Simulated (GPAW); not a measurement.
# NbB2 (P6/mmm) in GPAW: single point with PBE

Aim: the single point of NbB2 with PBE.

Everything below comes from runs of GPAW 26.7.0. Logs are shortened: lines on timing, memory, paths and dates and some standing lists are left out, and cuts for length are marked. The log counts tension as positive stress, the text compression.

### Step 1. Starting point

The structure is hexagonal, space group P6/mmm (No. 191). The conventional cell has a = 3.086 Å, b = 3.086 Å, c = 3.306 Å, α = 90.00°, β = 90.00°, γ = 120.00°. Around Nb (site symmetry 6/mmm) lie 12 B at 2.43 Å. B (site symmetry -6m2) has 3 B at 1.78 Å as nearest neighbours.

### Step 2. Single point, PBE

run.py reads:

```python
from ase.io import read
from gpaw import PW
from gpaw.dft import DFT

atoms = read('POSCAR')

dft = DFT(atoms,
          mode=PW(800),
          xc='PBE',
          kpts={'size': (10, 10, 8), 'gamma': True},
          occupations={'name': 'fermi-dirac', 'width': 0.05},
          nbands=21,
          convergence={'density': 1e-05, 'energy': 1e-05},
          maxiter=150,
          txt='gpaw.txt')
print(f'Energy: {dft.calculate_energy():.6f} eV')
print('Forces (eV/A):')
print(dft.calculate_forces().round(4))
print('Stress (eV/A^3):', dft.calculate_stress().round(6))
dft.write_gpw_file('gs.gpw')
```

POSCAR reads:

```
NbB2
1.0
    3.0860000000      0.0000000000      0.0000000000
   -1.5430000000      2.6725543961      0.0000000000
    0.0000000000      0.0000000000      3.3060000000
Nb B
1 2
Direct
    0.0000000000      0.0000000000      0.0000000000
    0.6666666667      0.3333333333      0.5000000000
    0.3333333333      0.6666666667      0.5000000000
```

Potentials or basis: GPAW PAW data sets (gpaw-data 1.2.1), pw.

Started as:

```
$ OMP_NUM_THREADS=1 python run.py
```

gpaw.txt:

```text
Diagonalizing LCAO Hamiltonian
Converting LCAO to pw mode

         B  B

       Nb

Atoms  # Å, Bohr magnetons
|   | symbol |         x |        y |        z |    initial magnetic moments |
|---|--------|-----------|----------|----------|-----------------------------|
| 0 |     Nb |  0.000000 | 0.000000 | 0.000000 | ( 0.0000,  0.0000,  0.0000) |
| 1 |      B |  1.543000 | 0.890851 | 1.653000 | ( 0.0000,  0.0000,  0.0000) |
| 2 |      B | -0.000000 | 1.781703 | 1.653000 | ( 0.0000,  0.0000,  0.0000) |

Unit cell  # Å
| periodic |         x |        y |        z |  lengths |     angles |
|----------|-----------|----------|----------|----------|------------|
|      yes |  3.086000 | 0.000000 | 0.000000 | 3.086000 |  90.000000 |
|      yes | -1.543000 | 2.672554 | 0.000000 | 3.086000 |  90.000000 |
|      yes |  0.000000 | 0.000000 | 3.306000 | 3.306000 | 120.000000 |

Number of symmetries: 24
Symmetry operations  # r_c * U_cc + t_c -> r_c
|    | kind |            matrix            |
|----|------|------------------------------|
|  0 |  σ   |  1, 1, 0,  0,-1, 0,  0, 0, 1 |
|  1 |  C2  |  1, 1, 0,  0,-1, 0,  0, 0,-1 |
|  2 |  C6  |  1, 1, 0, -1, 0, 0,  0, 0, 1 |
|  3 |  S6  |  1, 1, 0, -1, 0, 0,  0, 0,-1 |
|  4 |  E   |  1, 0, 0,  0, 1, 0,  0, 0, 1 |
|  5 |  σ   |  1, 0, 0,  0, 1, 0,  0, 0,-1 |
|  6 |  σ   |  1, 0, 0, -1,-1, 0,  0, 0, 1 |
|  7 |  C2  |  1, 0, 0, -1,-1, 0,  0, 0,-1 |
|  8 |  σ   |  0, 1, 0,  1, 0, 0,  0, 0, 1 |
|  9 |  C2  |  0, 1, 0,  1, 0, 0,  0, 0,-1 |
| 10 |  C3  |  0, 1, 0, -1,-1, 0,  0, 0, 1 |
| 11 |  S3  |  0, 1, 0, -1,-1, 0,  0, 0,-1 |
| 12 |  C6  |  0,-1, 0,  1, 1, 0,  0, 0, 1 |
| 13 |  S6  |  0,-1, 0,  1, 1, 0,  0, 0,-1 |
| 14 |  σ   |  0,-1, 0, -1, 0, 0,  0, 0, 1 |
| 15 |  C2  |  0,-1, 0, -1, 0, 0,  0, 0,-1 |
| 16 |  σ   | -1, 0, 0,  1, 1, 0,  0, 0, 1 |
| 17 |  C2  | -1, 0, 0,  1, 1, 0,  0, 0,-1 |
| 18 |  C2  | -1, 0, 0,  0,-1, 0,  0, 0, 1 |
| 19 |  i   | -1, 0, 0,  0,-1, 0,  0, 0,-1 |
| 20 |  C3  | -1,-1, 0,  1, 0, 0,  0, 0, 1 |
| 21 |  S3  | -1,-1, 0,  1, 0, 0,  0, 0,-1 |
| 22 |  σ   | -1,-1, 0,  0, 1, 0,  0, 0, 1 |
| 23 |  C2  | -1,-1, 0,  0, 1, 0,  0, 0,-1 |

BZ-sampling:
  Number of BZ points: 800
  Number of IBZ points: 70

  Monkhorst-Pack size: [10, 10, 8]
  Monkhorst-Pack shift: [0.05, 0.05, 0.0625]

K-points  # in reciprocal-cell coordinates
|     |                                coordinates |     weight |
|-----|--------------------------------------------|------------|
|   0 | (  0.00000000,   0.00000000,   0.00000000) | 0.00125000 |
|   1 | (  0.00000000,   0.00000000,   0.12500000) | 0.00250000 |
|   2 | (  0.00000000,   0.00000000,   0.25000000) | 0.00250000 |
|   3 | (  0.00000000,   0.00000000,   0.37500000) | 0.00250000 |
|   4 | (  0.00000000,   0.00000000,   0.50000000) | 0.00125000 |
|   5 | (  0.10000000,   0.00000000,   0.00000000) | 0.00750000 |
|   6 | (  0.10000000,   0.00000000,   0.12500000) | 0.01500000 |
|   7 | (  0.10000000,   0.00000000,   0.25000000) | 0.01500000 |
|   8 | (  0.10000000,   0.00000000,   0.37500000) | 0.01500000 |
|   9 | (  0.10000000,   0.00000000,   0.50000000) | 0.00750000 |
| ... |                                            |            |
|  69 | (  0.50000000,   0.50000000,   0.50000000) | 0.00375000 |

Plane wave coefficients: 1419
Cutoff: 800.0 eV

Spin-components: 1 (collinear spins)
Bands:           21
Projectors:      16
Spin-degeneracy: 2
Datatype:        complex128

Density:
  Valence electrons: 19.0
  Components: 1
  Grid points: [21 21 24]
  Charge: 0.0  # |e|

Potential:
  Grid points: [21 21 24]

species:
  Nb:
    name:    Niobium
    Z:       41.0
    valence: 13
    core:    28
    charge:  0.0  # [|e|]
    compensation charges:
      type: gauss
      rc: 0.40  # [Å]
      lmax: 2
    cutoffs:
      filter: 2.35  # [Å]
      core: 1.51  # [Å]
    projectors
    | kind |    occ | energy [eV] | rcut [Å] |
    |------|--------|-------------|----------|
    |   4s |  2.000 |     -58.361 |    1.323 |
    |   5s |  1.000 |      -3.980 |    1.323 |
    |   4p |  6.000 |     -34.526 |    1.323 |
    |   5p |  0.000 |      -1.111 |    1.323 |
    |   4d |  4.000 |      -3.041 |    1.244 |
    |    d |        |      24.171 |    1.244 |

    Using partial waves for Nb as LCAO basis

  B:
    name:    Boron
    Z:       5.0
    valence: 3
    core:    2
    charge:  0.0  # [|e|]
    compensation charges:
      type: gauss
      rc: 0.20  # [Å]
      lmax: 2
    cutoffs:
      filter: 1.14  # [Å]
      core: 1.38  # [Å]
    projectors
    | kind |    occ | energy [eV] | rcut [Å] |
    |------|--------|-------------|----------|
    |   2s |  2.000 |      -9.443 |    0.635 |
    |   2p |  1.000 |      -3.606 |    0.635 |
    |    s |        |      17.768 |    0.635 |
    |    p |        |      23.605 |    0.635 |
    |    d |        |       0.000 |    0.635 |

    Using partial waves for B as LCAO basis

Reference energy: -105245.126924  # eV

eigensolver:
  PPCG
  Converge bands: occupied
  niter=2

density mixing:
  MSR1-Mixer
  Pratt-step length: 0.05
  Maximum mixing coefficient: 0.75
  Old densities: 10
  SVD Regularization: 0.005
  Good broyden scale: 1.0
  Trust region scale: 1.0
  Backstep threshold: 4.0
  History deletion threshold: 6.0
  Fourier metric: weight=20.0, sigma=0.015

occupation numbers:
  Fermi-Dirac:
    width: 0.0500  # eV

poisson solver:
  ecut: 6400.0  # eV

xc functional:
  name: PBE with 2 nearest neighbor stencil

convergence criteria:
- Maximum integral of absolute [dens]ity change: 1e-05 electrons / valence electron
- Maximum [total energy] change in last 3 cyles: 1e-05 eV / valence electron
- Maximum integral of absolute [eigenst]ate change: 4e-08 eV^2 / valence electron
maximum number of iterations: 150

SCF iterations
|iter     | |      energy | eigst |  dens |
|---------|-|-------------|-------|-------|
|iter:   1| |  -29.512496 | +0.22 |       |
|iter:   2| |  -28.507420 | -2.18 | -0.79 |
|iter:   3| |  -25.992177 | -1.04 | -0.85 |
|iter:   4| |  -25.985698 | -3.00 | -1.68 |
|iter:   5| |  -25.989158 | -3.61 | -1.95 |
|iter:   6| |  -25.989247 | -4.79 | -2.71 |
|iter:   7| |  -25.989234c| -5.95 | -3.39 |
|iter:   8| |  -25.989236c| -7.59c| -4.13 |
|iter:   9| |  -25.989235c| -7.55c| -4.75 |
|iter:  10| |  -25.989236c| -8.28c| -5.50c|
SCF steps: 10
Energy contributions relative to reference atoms: (reference = -105245.126924)

Energy contributions:
  Kinetic:          16.191187
  Coulomb:         -17.971621
  Zero:             -0.095005
  External:          0.000000
  Xc:              -24.108855
  Entropy:          -0.009882
  Spinorbit:         0.000000
  ----------------------------
  Free energy:     -25.994177
  Extrapolated:    -25.989236

Forces  # eV/Ang
|       x |        y |       z |
|---------|----------|---------|
| 0.00000 |  0.00000 | 0.00000 |  # Nb   0
| 0.00000 | -0.00000 | 0.00000 |  # B    1
| 0.00000 | -0.00000 | 0.00000 |  # B    2

Stress tensor  # eV/Ang^3
|         x |         y |         z |
|-----------|-----------|-----------|
| -0.034118 |  0.000000 |  0.000000 |
| -0.000000 | -0.034118 |  0.000000 |
|  0.000000 |  0.000000 | -0.028305 |

Writing to gs.gpw (mode='')

  __  _  _
 | _ |_)|_||  |
 |__||  | ||/\| - 26.7.0

Input parameters:
  mode=PW(ecut=800.0),
  convergence={'density': 1e-05, 'energy': 1e-05},
  kpts=MonkhorstPack(size=(10, 10, 8), gamma=True),
  maxiter=150,
  nbands=21,
  occupations=Occupations(name='fermi-dirac', width=0.05),
  xc=XC(name='PBE')
# Writing to gs.gpw (mode='')
```

It took 45 s on 1 thread of Arm Neoverse V1, shared host; peak memory 0.19 GiB.

What came out:

```yaml
Free_energy: -25.9942 eV
Pressure: 5.2 GPa
Band_gap_on_the_k_mesh: none (metal or under the smearing width)
```

Stress tensor (GPa, compression positive):
```
5.47 0.00 0.00
0.00 5.47 0.00
0.00 0.00 4.53
```

### Step 3. The reference run

An earlier run on the cell as given: functional PBE; potentials or basis GPAW PAW data sets (gpaw-data 1.2.1); cutoff 800 eV; basis pw; k mesh 10 × 10 × 8; occupations fermi-dirac, width 0.05 eV; no spin polarisation.

* Pressure: 5.2 GPa
* Band gap on the k mesh: none (metal or under the smearing width)
